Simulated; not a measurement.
# Levels of theory for MgSiP₂ (I-42d)

From the experimental literature:
- band gap: 2.34 eV (optical gap from short-wave transmission cut-off at 0.53 um; UV-vis-NIR transmittance; Gap taken from the short-wave transmission cut-off of a 0.5 mm thick wafer, not from an absorption fit; may underestimate the gap; “Uncovering a Vital Band Gap Mechanism of Pnictides”, 2022, pmc:9109059)
- Raman mode: 524 cm⁻¹ (highest-frequency one-phonon mode, Si-P vibration; Raman scattering; Mode symmetry and LO/TO character not given; assigned only as highest-frequency Si-P vibration; “Uncovering a Vital Band Gap Mechanism of Pnictides”, 2022, pmc:9109059)

The calculated numbers come from an electronic-structure code. No spin polarisation and no zero-point or thermal motion.

The cell is an 8-atom cell of MgSiP₂ (I-42d) from a materials database; cell and atoms were relaxed with r2SCAN. The symmetry is I-42d (No. 122, tetragonal); a = 5.720 Å, c = 10.199 Å in the conventional setting, 20.86 Å³ an atom. Mg is surrounded by 4 P at 2.54 Å; Si is surrounded by 4 P at 2.25 Å; P is surrounded by 2 Si at 2.25 Å and 2 Mg at 2.54 Å.

```
Mg Si P
1.0
    -2.86021    2.86021    5.09946
     2.86021   -2.86021    5.09946
     2.86021    2.86021   -5.09946
Mg Si P
2 2 4
Direct
  0.50000 0.50000 0.00000
  0.25000 0.75000 0.50000
  0.00000 0.00000 0.00000
  0.75000 0.25000 0.50000
  0.66771 0.12500 0.04271
  0.87500 0.91771 0.54271
  0.37500 0.33229 0.45729
  0.08229 0.62500 0.95729
```

Relaxed lattice by functional, symmetry kept:
```json
{"functional": "PBE", "k mesh": "6×6×6", "a (Å)": "5.753", "c (Å)": "10.244", "volume (Å³/atom)": "21.19"}
{"functional": "r2SCAN", "k mesh": "6×6×6", "a (Å)": "5.720", "c (Å)": "10.199", "volume (Å³/atom)": "20.86"}
{"functional": "PBEsol", "k mesh": "6×6×6", "a (Å)": "5.731", "c (Å)": "10.088", "volume (Å³/atom)": "20.71"}
{"functional": "LDA", "k mesh": "6×6×6", "a (Å)": "5.677", "c (Å)": "10.064", "volume (Å³/atom)": "20.27"}
```

Gaps on the r2SCAN cell, each the least over its mesh and the special points:
```
   level  k mesh  gap (eV)    kind  edges  least direct gap (eV)
     LDA   6×6×6      1.22  direct      Γ                   1.22
     PBE   6×6×6      1.35  direct      Γ                   1.35
  r2SCAN   6×6×6      1.62  direct      Γ                   1.62
   HSE06   4×4×4      2.00  direct      Γ                   2.00
DDH-PBE0   4×4×4      1.95  direct      Γ                   1.95
    PBE0   4×4×4      2.67  direct      Γ                   2.67
 r2SCAN0   4×4×4      2.82  direct      Γ                   2.82
```
PBE: smearing of 0.02 eV; the others have fixed occupations.
Wave cutoffs: 420 eV, 500 eV (r2SCAN, r2SCAN0).

With HSE06 the gap is 2.00 eV and direct, at Γ. With r2SCAN, at Γ the top three valence levels group as 1+2 from the top, spread over 290 meV.

r2SCAN covers 42 % of the step from PBE to HSE06. Among these functionals the gap stays direct.

Calculation and measurement side by side:
- Gap, measured 2.34 eV (optical): LDA 1.22 (-1.12), PBE 1.35 (-0.99), r2SCAN 1.62 (-0.72), HSE06 2.00 (-0.34), DDH-PBE0 1.95 (-0.39), PBE0 2.67 (+0.33), r2SCAN0 2.82 (+0.48) eV.
- Raman mode at 524 cm⁻¹ (highest-frequency one-phonon mode, Si-P vibration): the nearest PBEsol mode at Γ lies at 514 cm⁻¹ (-1.9 %).
Measured gaps include zero-point and thermal shifts, optical ones also the exciton binding, and spin-orbit coupling, which these levels lack. Reports marked as nanostructured, strained, doped, implanted or mixed samples, and transport gaps, were set aside. Modes are paired by degeneracy and infrared activity, where the label gives them, and frequency; they are harmonic.

The meshes of the hybrids are coarse, so their gaps aren't converged to the digits shown.

The splittings at Γ are without spin-orbit coupling, which regroups them where it is of like size or larger.

Timing: 13 timed runs behind this took 6.8 s to 5.1 min of wall time each (median 33 s), on 2 threads of AMD EPYC 7R13 (Zen 3), plus one NVIDIA H100 GPU for 4 of the runs. Of these: LDA single point (8 atoms), 6.8 s on 2 threads; r2SCAN single point (8 atoms), 14 s on 2 threads; PBEsol relaxation (8 atoms), 20 s on 2 threads; r2SCAN relaxation (8 atoms), 33 s on 2 threads; HSE06 single point (8 atoms), 51 s on one NVIDIA H100 GPU, with 2 threads; PBEsol phonon run, 5.1 min on 2 threads. Launch command of the longest: `dft run input.yaml --threads 2 --pin off --max-ram 29491MiB --backend cpu --events-out ev --progress --plain --runs-dir out`. Each time covers all that its run computed. The hosts were shared with other jobs. The program was a development build.
